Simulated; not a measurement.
# TiAs (P6_3/mmc) in the unnamed code: band structure with HSE06

Aim: the band structure of TiAs with HSE06.

All numbers are computed with the unnamed code; they aren't measurements. Logs are shortened: lines on timing, memory, paths and dates and some standing lists are left out, and cuts for length are marked.

### Step 1. The structure

The structure is hexagonal, space group P6_3/mmc (No. 194). The conventional cell has a = 3.650 Å, b = 3.650 Å, c = 12.300 Å, α = 90.00°, β = 90.00°, γ = 120.00°. As (site symmetry -6m2) is surrounded by 6 Ti at 2.61 Å. As (site symmetry -3m) has 6 Ti at 2.61 Å as nearest neighbours. Around Ti (site symmetry 3m) lie 6 As at 2.61 Å.

### Step 2. Band structure, HSE06

Contents of input:

```
crystal:
  lattice:
    - [3.65, 0.0, 0.0]
    - [-1.825, 3.1609927238, 0.0]
    - [0.0, 0.0, 12.3]
  atoms:
    - { symbol: As, position: [0.6666666667, 0.3333333333, 0.25] }
    - { symbol: As, position: [0.3333333333, 0.6666666667, 0.75] }
    - { symbol: As, position: [0.0, 0.0, 0.5] }
    - { symbol: As, position: [0.0, 0.0, 0.0] }
    - { symbol: Ti, position: [0.6666666667, 0.3333333333, 0.875] }
    - { symbol: Ti, position: [0.3333333333, 0.6666666667, 0.375] }
    - { symbol: Ti, position: [0.6666666667, 0.3333333333, 0.625] }
    - { symbol: Ti, position: [0.3333333333, 0.6666666667, 0.125] }
hamiltonian:
  xc: hse06
  pseudopotentials: { kind: paw }
kpoints:
  mp_grid: { grid: [6, 6, 2] }
  band_path:
    path:
      - [[0.0, 0.0, 0.0], [0.5, 0.0, 0.0], [0.3333333333, 0.3333333333, 0.0], [0.0, 0.0, 0.0], [0.0, 0.0, 0.5], [0.5, 0.0, 0.5], [0.3333333333, 0.3333333333, 0.5], [0.0, 0.0, 0.5]]
      - [[0.5, 0.0, 0.5], [0.5, 0.0, 0.0]]
      - [[0.3333333333, 0.3333333333, 0.0], [0.3333333333, 0.3333333333, 0.5]]
    npoints: 4
scf:
  occupations: { method: fermi_dirac, width: 0.05 }
  n_extra_bands: 20
output:
  forces: true
  stress: true
  eigenvalues: true
  fatbands: false
```

Potentials or basis: unnamed-code PAW.

The log of the run:

```text
Warning: output.stress: scf.convergence.dr2_threshold = 1e-7 eV (the SCF's general default) is looser than the 8e-10 eV advised for a printed stress (1e-10 eV for each atom of the cell: 8). What an SCF threshold leaves in a stress goes as its square root, and in the free energy as the threshold itself, and one threshold admits the most on a small cell: of the crystals measured, under no hybrid functional and no lock of the moments, on runs that ended without the residual-converged pass, on stresses that held no estimate of that error, the worst erred by over 100 MPa in a component at 1e-7 eV an atom and by under 5 at 1e-10. Set scf.convergence.dr2_threshold to 8e-10 eV or tighter. The threshold is an SCF's pass mark: one that does not reach it within its budget of iterations ends unconverged, or closes short of it on a stop that the run arms, and scf.convergence.dr2_threshold's page says what that costs each kind of run
Warning: output.stress: scf.exx.energy_threshold = 1e-6 eV is looser than the 8e-8 eV advised for a stress under a hybrid functional (1e-8 eV for each atom of the cell: 8). Every SCF of the exchange loop can meet its threshold on dr2 while the loop round them stops early: no threshold on dr2 bounds what that leaves in the stress. Set scf.exx.energy_threshold to 8e-8 eV or tighter. The threshold is the loop's pass mark: a loop that does not reach it within its budget of cycles ends unconverged, and scf.exx.energy_threshold's page has the law
scf.n_extra_bands = 20 over 54 filled bands (N_el = 108.0): the run solves 74 bands
GPUs: using 1 of 1 available (devices: 1).
Engine: dft, x86_64-unknown-linux-gnu
Pseudopotentials: kind: paw
Pseudopotential: As, paw, valence charge 15, recommended cutoff 420 eV (normal), As.paw
Pseudopotential: Ti, paw, valence charge 12, recommended cutoff 420 eV (normal), Ti.paw
Functional definition: HSE06
  parameter a = 0.25
  parameter omega = 0.11/bohr
  exchange = pbe_x - a*pbe_x_sr(omega) + a*exact_x_sr(omega)
  correlation = pbe_c
device memory: the entry about to start is reckoned to put 2.3 GiB on a device that reports 38.8 GiB free (of which the cap on the GPU budget leaves the run 18.0 GiB)
GPU FFT provider: cuFFT
GPU libraries: cuBLAS 13.8.2, cuFFT 12.4.0, cuSOLVER 12.3.4
Crystal: 8 atoms, lattice volume = 141.913 Å³
Basis set: ecut = 420 eV, 2741 PW (Γ), exchange–correlation on 50×50×180 points (8 copies of the dense FFT grid, shifted against one another)
Bands: 74, of which v1, the nominal top of the filled ones, is band 54 counted from 1 (53 counted from 0)
Symmetry: 24 space group operations
Space group: P63/mmc (ITA 194), of the structure as read, at distance tolerance 5.2e-5 Å
k-points: 14 of 72
Non-local potential: As, projectors of the file, l = 0: 2, l = 1: 2, l = 2: 3, l = 3: 1
Non-local potential: Ti, projectors of the file, l = 0: 3, l = 1: 2, l = 2: 3, l = 3: 1
PAW form: soft (Blöchl's): semilocal exchange-correlation on the pseudo side does not see the compensation charge
PAW frozen core: As, regenerated for the run's functional, and the local potential with it (the file was generated under x = pbe(κ = 0.804, μ = 0.2195149727645171), c = pbe(β = 0.06672455060314922))
PAW frozen core: Ti, regenerated for the run's functional, and the local potential with it (the file was generated under x = pbe(κ = 0.804, μ = 0.2195149727645171), c = pbe(β = 0.06672455060314922))
PAW one-centre angular grid: As, 590 points (default); XC on 64 Gauss nodes
PAW one-centre angular grid: Ti, 590 points (default); XC on 64 Gauss nodes
Initial density: superposition of atomic densities (neutral atoms: chi_scale 0, normalization atom), corrected by the library's trained network
Initial wavefunctions: pseudopotential atomic-orbital guess
GPU buffer pool allocated for 56250 grid points (all kernels)
GPU transforms: local potential and band sums: pruned to the plane-wave sphere, on 25×25×90
Functional: x = pbe(κ = 0.804, μ = 0.2195149727645171), c = pbe(β = 0.06672455060314922), warm-up for x = pbe(κ = 0.804, μ = 0.2195149727645171) + 0.25 (exact − pbe) at short range (hse, ω = 0.20786987370883472 Å⁻¹), c = pbe(β = 0.06672455060314922); HSE06 as pw.x's `hse` composes it (authors' and Libxc's form: `xc: wpbeh`)
SCF iter   1: F=—  HF=-29430.463827 eV  |F-HF|=—  |Δ(HF+E_count)|=         —  Δρ=2.24e-3  dr2=6.25e-3  ethr=1.77e-3  ⟨swp⟩=6.4  Hψ=3939  notcnv=0
preconditioner: auto → Kerker (q_TF=auto, 2.607 Å⁻¹)  [metal: Δε(μ)=0.038 eV  Ē_g=7.056 eV  σ=0.050 eV  W_gap=0.19  n_scr=52 (ndim 8)  ℏωp=18.7 eV  f_vac=0.000  D(μ)=5.28/eV (n_scr^D=52)]
SCF iter   2: F=—  HF=-29430.464926 eV  |F-HF|=—  |Δ(HF+E_count)|=   1.10e-3  Δρ=1.25e-3  dr2=2.11e-3  ethr=5.79e-6  ⟨swp⟩=3.1  Hψ=2390  notcnv=0
iter 3 solved again at ethr=1.00e-7 eV; its pass at ethr=1.95e-6 eV (dr2=1.09e-4 eV) is discarded
SCF iter   3: F=—  HF=-29430.465237 eV  |F-HF|=—  |Δ(HF+E_count)|=   3.11e-4  Δρ=3.08e-4  dr2=1.04e-4  ethr=1.00e-7  ⟨swp⟩=3.9  Hψ=3887  notcnv=0
[... 51 lines left out ...]
GPU buffer pool allocated for 56250 grid points (all kernels)
GPU transforms: local potential and band sums: pruned to the plane-wave sphere, on 25×25×90
Exchange kernel: α = 0.2500, screened, ω = 0.2079 Å⁻¹, Wigner–Seitz truncation, v(0) = 1046.3662 eV·Å³, q-mesh 6×6×2, nearest image of the exchange supercell L = 21.90 Å, pair-density grid 18×18×60, without the augmentation charges, whose exchange is taken in its separable form by FFT convolution over the k-point mesh (sized by the pseudopotential files, 24×24×90 at the most), smooth part of the exact exchange by density-matrix convolution in up to 4.93 GiB of GPU memory as planned if the GPU has room (build and FFT work areas not counted)
Frozen-core exchange: fock
SCF iter   1: F=—  HF=-29432.874663 eV  |F-HF|=—  |Δ(HF+E_count)|=         —  Δρ=2.57e-6  dr2=1.10e-8  ethr=5.21e-10  ⟨swp⟩=5.7  Hψ=2645  notcnv=0
preconditioner: auto → Kerker (q_TF=auto, 2.607 Å⁻¹)  [metal: Δε(μ)=0.064 eV  Ē_g=8.290 eV  σ=0.050 eV  W_gap=0.30  n_scr=52 (ndim 8)  ℏωp=18.7 eV  f_vac=0.000  D(μ)=3.58/eV (n_scr^D=26)]
SCF iter   2: F=—  HF=-29432.874663 eV  |F-HF|=—  |Δ(HF+E_count)|=   4.46e-9  Δρ=2.04e-6  dr2=5.86e-9  ethr=8.85e-12  ⟨swp⟩=4.4  Hψ=2254  notcnv=0  defer=2
SCF iter   3: F=—  HF=-29432.874663 eV  |F-HF|=—  |Δ(HF+E_count)|=   1.03e-9  Δρ=9.21e-7  dr2=1.14e-9  ethr=5.32e-12  ⟨swp⟩=3.8  Hψ=2049  notcnv=0  defer=4
SCF iter   4: F=-29432.874663 eV  HF=-29432.874663 eV  |F-HF|=1.24e-10  |Δ(HF+E_count)|=  1.96e-10  Δρ=3.40e-7  dr2=1.70e-10  ethr=1.64e-12 (applied; sched 1.00e-12)  ⟨swp⟩=3.0  Hψ=1994  notcnv=0
SCF 4 converged in 4 iterations: F = -29432.874663 eV  dr2 = 1.70e-10
  Residual-converged pass: ⟨swp⟩=3.0  Hψ=2260  notcnv=0  max |occ|·‖R‖ = 2.5e-7 eV (tolerance 2.7e-7 eV)  dr2=1.65e-10  dr2_onsite=1.80e-11  max |Δocc| = 1.7e-13
hybrid outer 3: dexx = +7.628e-9 eV, tail = 4.46e-10 eV, Δε = 1.23e-4 eV (about 9.01e-6 eV left of the loop's levels), ΔF = 1.57e-4 eV/Å (tail 5.04e-5)
device memory: the entry about to start is reckoned to put 1.4 GiB on a device that reports 71.1 GiB free (of which the cap on the GPU budget leaves the run 18.0 GiB)
NSCF: frozen V_eff on 39 k-points
hybrid SCF converged: 3 outer / 19 inner (+9 warm-up), last move |dexx| = 7.63e-9 eV, tail = 4.46e-10 eV
Stability not checked: this state was not tested for a lower state beside it, because the functional holds exact exchange (a hybrid, or Hartree-Fock), whose exchange loop this test does not read (fock_operator; see scf.lower_state_search)
Free energy (F): -29432.874663 eV
Frozen-core exchange: fock
Harris-Foulkes:  -29432.874663 eV  (|F-HF|=1.24e-10)
Internal energy: -29432.844980 eV  (E = F + TS)
E sigma→0 (E₀):  -29432.859822 eV
Entropy (-TS):   -0.029682 eV (-3.710 meV/atom)
Fermi energy:    13.550383 eV
--- Per-component energies (eV) ---
  E_band       = -1711.247665
  E_kinetic    = 1500.478480
  E_local      = -9372.661807  (includes V_loc(G=0)·N_el)
  E_nonlocal   = -2662.308728
  E_hartree    = 4830.243690
  E_xc         = -574.915940
  E_vxc        = -650.312949  (∫ρ·V_xc dr)
  E_exx        = -402.597660  (= α·E_x^exact, valence–valence)
  E_paw        = -11259.591413  (= ΣΔE_a)
  E_vpaw       = 618.264747  (= ΣTr[D̂ρ^β])
  E_aug_tail   = 0.000553  (compensation charges beyond the density's cutoff)
  E_ewald      = -11487.763429
  E_core_change = -3.728727  (= ΣΔE_core)
  E_smearing   = -0.029682  (= −TS)
  E_closure    = -0.000000  (closes the sum)
  Σ components = -29432.874663   (vs F -29432.874663, Δ=0.00e0)
--- Forces (eV/Å), atoms counted from 1 ---
  atom   1  As    -0.00000000    -0.00000000     0.00000000
  atom   2  As     0.00000000     0.00000000     0.00000000
  atom   3  As     0.00000000     0.00000000     0.00000000
  atom   4  As    -0.00000000     0.00000000     0.00000000
  atom   5  Ti     0.00000000     0.00000000     0.84178489
  atom   6  Ti     0.00000000    -0.00000000     0.84178489
  atom   7  Ti    -0.00000000     0.00000000    -0.84178489
  atom   8  Ti     0.00000000    -0.00000000    -0.84178489
  max |Σ_I F_I| component: 1.11e-16 eV/Å
--- Stress (GPa, compression-positive) ---
       -4.665549      -0.000000       0.000000
        0.000000      -4.665549       0.000000
        0.000000       0.000000      -6.134385
  P = ⅓ Tr σ = -5.1552 GPa (-51.552 kbar)
--- Band table (eV; the first three rows and the last of 14) ---
  k-point 0: bands = ["-49.1155", "-49.1117", "-49.1032", "-49.0994", "-25.8887", "-25.8887", "-25.8886", "-25.8886", "-25.8707", "-25.8706", "-25.8599", "-25.8599", "-25.8598", "-25.8598", "-25.7725", "-25.7725", "-25.7722", "-25.7722", "-25.7660", "-25.7660", "-25.7656", "-25.7656", "-25.7598", "-25.7597", "-23.7768", "-23.7543", "-23.7543", "-23.7477", "-23.7477", "-23.7389", "-23.7389", "-23.7329", "-23.7329", "-23.7292", "-23.6448", "-23.5947", "-1.1315", "-0.3150", "-0.1631", "1.1288", "6.2574", "8.9252", "9.1627", "10.0116", "10.0116", "10.9920", "10.9920", "11.0359", "11.0359", "12.2176", "13.3462", "13.3462", "13.3783", "13.3783", "13.7822", "13.9412", "13.9412", "14.0677", "14.2107", "14.2107", "14.2935", "14.2935", "14.9853", "14.9853", "15.1080", "16.0301", "17.4014", "17.4014", "17.5599", "17.5599", "18.0565", "19.4139", "19.4139", "19.7791"]
  k-point 1: bands = ["-49.1139", "-49.1139", "-49.1010", "-49.1010", "-25.8886", "-25.8886", "-25.8886", "-25.8886", "-25.8706", "-25.8706", "-25.8599", "-25.8599", "-25.8599", "-25.8599", "-25.7724", "-25.7724", "-25.7724", "-25.7724", "-25.7658", "-25.7658", "-25.7658", "-25.7658", "-25.7597", "-25.7597", "-23.7573", "-23.7573", "-23.7516", "-23.7516", "-23.7516", "-23.7516", "-23.7353", "-23.7353", "-23.7353", "-23.7353", "-23.6154", "-23.6154", "-0.8979", "-0.8979", "0.6364", "0.6364", "7.1193", "7.1193", "10.2658", "10.2658", "10.2658", "10.2658", "11.1449", "11.1449", "12.1980", "12.1980", "12.1980", "12.1980", "13.5356", "13.5356", "13.5356", "13.5356", "13.8890", "13.8890", "14.7034", "14.7034", "14.7034", "14.7034", "15.5370", "15.5370", "15.6989", "15.6989", "15.6989", "15.6989", "18.8581", "18.8581", "18.8908", "18.8908", "18.8908", "18.8908"]
  k-point 2: bands = ["-49.1137", "-49.1102", "-49.1014", "-49.0980", "-25.8887", "-25.8886", "-25.8886", "-25.8885", "-25.8699", "-25.8699", "-25.8601", "-25.8601", "-25.8590", "-25.8589", "-25.7734", "-25.7730", "-25.7730", "-25.7729", "-25.7664", "-25.7663", "-25.7641", "-25.7638", "-25.7586", "-25.7585", "-23.7818", "-23.7726", "-23.7663", "-23.7642", "-23.7639", "-23.7531", "-23.7508", "-23.7460", "-23.7332", "-23.7235", "-23.6372", "-23.5905", "-0.7429", "-0.0167", "0.1334", "1.2035", "6.7414", "8.7487", "8.8317", "9.5025", "10.0865", "10.3479", "10.5397", "10.9077", "10.9340", "11.0252", "11.6586", "12.2494", "12.4287", "13.5994", "13.6764", "13.7026", "14.0455", "14.1366", "14.4836", "14.9070", "15.0180", "15.0979", "15.3586", "15.6862", "15.8141", "16.0066", "16.4170", "16.9281", "17.1120", "17.5259", "17.6051", "18.9517", "19.5930", "20.9054"]
  k-point 13: bands = ["-49.1063", "-49.1063", "-49.0939", "-49.0939", "-25.8890", "-25.8890", "-25.8888", "-25.8888", "-25.8675", "-25.8675", "-25.8579", "-25.8579", "-25.8578", "-25.8578", "-25.7788", "-25.7788", "-25.7726", "-25.7726", "-25.7634", "-25.7634", "-25.7591", "-25.7591", "-25.7564", "-25.7564", "-23.8250", "-23.8250", "-23.8183", "-23.8183", "-23.8027", "-23.8027", "-23.7906", "-23.7906", "-23.7188", "-23.7188", "-23.5923", "-23.5923", "1.3341", "1.3341", "1.4715", "1.4715", "7.5824", "7.5824", "8.0198", "8.0198", "8.2534", "8.2534", "9.0639", "9.0639", "9.7237", "9.7237", "10.0802", "10.0802", "14.0108", "14.0108", "14.2687", "14.2687", "14.4754", "14.4754", "15.1734", "15.1734", "15.1970", "15.1970", "15.6447", "15.6447", "15.8153", "15.8153", "16.1920", "16.1920", "16.8493", "16.8493", "17.7856", "17.7856", "19.5048", "19.5048"]
```

Run time: 4 min. Hardware: 1 × NVIDIA H100 80GB HBM3 with 2 threads of AMD EPYC 7R13 (Zen 3), shared host; peak memory 3.5 GiB.

What came out:

```
Free energy            : -29432.8747 eV
Pressure               : -5.2 GPa
Largest force          : 0.842 eV/Å
Band gap on the k mesh : none (metal or under the smearing width)
```

Forces in eV/Å, atoms in the order of the input:
```
As   0.000  0.000  0.000
As   0.000  0.000  0.000
As   0.000  0.000  0.000
As   0.000  0.000  0.000
Ti   0.000  0.000  0.842
Ti   0.000  0.000  0.842
Ti   0.000  0.000 -0.842
Ti   0.000  0.000 -0.842
```

Levels at the corners of the path, in eV from the Fermi level:
```tsv
point	band 51	band 52	band 53	band 54	band 55	band 56	band 57	band 58
Γ	-0.20	-0.20	-0.17	-0.17	0.23	0.39	0.39	0.52
M	-2.99	-2.02	-2.01	-0.71	-0.20	0.92	1.23	1.50
K	-3.65	-3.61	0.20	0.64	0.64	0.95	1.10	1.20
Γ	-0.20	-0.20	-0.17	-0.17	0.23	0.39	0.39	0.52
A	-1.35	-1.35	-0.01	-0.01	-0.01	-0.01	0.34	0.34
L	-2.38	-2.38	-1.53	-1.53	0.65	0.65	1.41	1.41
H	-3.47	-3.47	0.46	0.46	0.72	0.72	0.93	0.93
A	-1.35	-1.35	-0.01	-0.01	-0.01	-0.01	0.34	0.34
L	-2.38	-2.38	-1.53	-1.53	0.65	0.65	1.41	1.41
M	-2.99	-2.02	-2.01	-0.71	-0.20	0.92	1.23	1.50
K	-3.65	-3.61	0.20	0.64	0.64	0.95	1.10	1.20
H	-3.47	-3.47	0.46	0.46	0.72	0.72	0.93	0.93
```

Caveat: the PAW data sets come from PBE, with cores solved anew for the run's functional, which leaves a small shift of forces and pressure; the thresholds are loose for stress.
